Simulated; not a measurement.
## How fast does F move in BeS?

Method: DFT PBEsol, scalar-relativistic, plane waves, PAW. Settings: 420 eV cutoff, 2×2×2 k-mesh, shifted by half a step, Gaussian smearing of 0.02 eV, no spin polarisation.

Host crystal, relaxed:

```cif
data_structure
_symmetry_space_group_name_H-M 'P 1'
_symmetry_Int_Tables_number 1
_cell_length_a 3.4208
_cell_length_b 3.4208
_cell_length_c 3.4208
_cell_angle_alpha 60.000
_cell_angle_beta 60.000
_cell_angle_gamma 60.000
_cell_volume 28.30
loop_
_atom_site_label
_atom_site_type_symbol
_atom_site_fract_x
_atom_site_fract_y
_atom_site_fract_z
_atom_site_occupancy
Be1 Be 0.00000 0.00000 0.00000 1
S1 S 0.75000 0.75000 0.75000 1
```

In a supercell of 32 host sites with charge -1, interstitial F hops to an equivalent place, moving 3.13 Å. Climbing-image nudged elastic band at fixed cell; the order of the saddle wasn't checked, and the small cell leaves errors of about a tenth of an eV.

```csv
image,path (Å),E − E(0) (eV)
0,0.00,0.000
1,0.64,0.376
2,1.27,1.238
3,1.91,1.634
4,2.55,1.238
5,3.18,0.376
6,3.82,0.000
```

Problem. What are the barriers forward and back, and what attempt frequency does the shape suggest?

Solution. Forward 1.63 eV, back 1.63 eV, the ends being level. For a sinusoidal profile E_b sin²(πx/l), with the F atom alone moving, ν = (1/l)√(E_b/2m) = 6.5×10¹² s⁻¹, within an order of magnitude of the customary 10¹³ s⁻¹; a true prefactor needs the vibrations at the minimum and at the saddle.

Problem. With ν = 10¹³ s⁻¹, give the forward jump rate along this one path, the wait 1/k for that jump, the diffusivity D ≈ l²k and the distance √(Dt) covered in an hour at 300, 600 and 1000 K, taking the host as solid throughout.

Solution. k = ν exp(−E_b/k_BT):
```json
{"T (K)": "300", "k (1/s)": "3.6×10⁻¹⁵", "wait (s)": "2.8×10¹⁴", "D (cm²/s)": "3.5×10⁻³⁰", "√(Dt) in 1 h (nm)": "1.1×10⁻⁶"}
{"T (K)": "600", "k (1/s)": "0.19", "wait (s)": "5.3", "D (cm²/s)": "1.8×10⁻¹⁶", "√(Dt) in 1 h (nm)": "8.2"}
{"T (K)": "1000", "k (1/s)": "5.8×10⁴", "wait (s)": "1.7×10⁻⁵", "D (cm²/s)": "5.7×10⁻¹¹", "√(Dt) in 1 h (nm)": "4533"}
```

D = l²k holds for six equivalent jumps in three dimensions (z l²k/6) and is a scale otherwise. Long-range transport needs a connected net of such jumps, and traps slow it. D is that of an interstitial already there. An error of 0.1 eV in the barrier changes k by a factor of 48 at 300 K and 3.2 at 1000 K.

Cost: 1 run of about 19 core-minutes, on Arm Neoverse V1 (shared hosts).